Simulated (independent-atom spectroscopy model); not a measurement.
SrZnPF: X-ray fluorescence

Material: SrZnPF, density 4.603 g/cm³ (from a cell in the Crystallography Open Database). Calculated with the Sherman equation for a thick sample under monochromatic light: primary fluorescence only, ideal detector. Only a fixed set of main lines is modelled (Kα, Kβ; from Sc Lℓ, Lη, Lα, Lβ1-4,6,15, Lγ1-3; from Gd Mα and Mβ, which are rough), and Siegbahn partners within 80 eV are merged at their weighted mean. Lines under 1 keV or 0.3 % are left out.

Input settings:

```yaml
task: "xrf"
elements: ["Sr", "Zn", "P", "F"]
counts: [1, 1, 1, 1]
density: 4.603   # g/cm^3
photon_energy: 15.0   # keV
incidence_angle: 60   # deg
take_off_angle: 40   # deg
```

Conditions: 15 keV photons, incidence 60°, take-off 40° from the surface.

```csv
energy (keV),assignment,relative intensity,depth (μm)
8.631,"Zn Kα1,2",100.0,15
9.572,"Zn Kβ1,3",16.6,18
```

The depth is the 1/e sampling depth of each line in this geometry.

No peak is listed for Sr, P, F: its lines are not excited, lie outside the range or fall under the cut.
